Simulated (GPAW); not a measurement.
Crystal: ZnO (zincite).

```
Zn O
1.0
     3.24931    0.00000    0.00000
    -1.62465    2.81398    0.00000
     0.00000    0.00000    5.20571
Zn O
2 2
Direct
  0.66667 0.33333 0.00000
  0.33333 0.66667 0.50000
  0.33333 0.66667 0.87901
  0.66667 0.33333 0.37901
```

```yaml
Program: GPAW 26.7.0
Task: relaxation of cell and atoms
Functional: PBE
Potentials_or_basis: GPAW PAW data sets (gpaw-data 1.2.1)
Cutoff: 800 eV
Basis: pw
k_mesh: 6 × 6 × 3
Occupations: fermi-dirac, width 0.05 eV
Spin: no spin polarisation
```

At the start: pressure 5.1 GPa; volume 11.90 Å³/atom.

Problem. How do energy, volume and symmetry change on relaxing?

Solution. Over 6 steps the energy falls by 7.2 meV/atom and the volume is 12.35 Å³/atom (+3.7 %); space group P6_3mc (No. 186, to 0.05 Å).

Step by step:
```tsv
step	energy change (eV)	largest force (eV/Å)	pressure (GPa)	volume (Å³)
1	0.0000	0.0733	5.06	47.60
2	-0.0062	0.0529	4.45	47.79
3	-0.0281	0.0493	0.46	49.16
4	-0.0285	0.0460	0.16	49.28
5	-0.0287	0.0316	-0.06	49.36
6	-0.0289	0.0116	-0.12	49.38
```

Final structure:
```
Zn O
1.0
     3.28570    0.00000    0.00000
    -1.64285    2.84550    0.00000
     0.00000    0.00000    5.28174
Zn O
2 2
Direct
  0.66667 0.33333 0.99927
  0.33333 0.66667 0.49927
  0.33333 0.66667 0.87974
  0.66667 0.33333 0.37974
```

Caveat: the k mesh is coarse; the real-space grid changes only in steps as the cell moves.

Time and hardware: the PBE cell relaxation behind this (4 atoms in its input) took 2 min on one thread of Intel Xeon Platinum 8488C (Sapphire Rapids). The host was shared with other jobs.
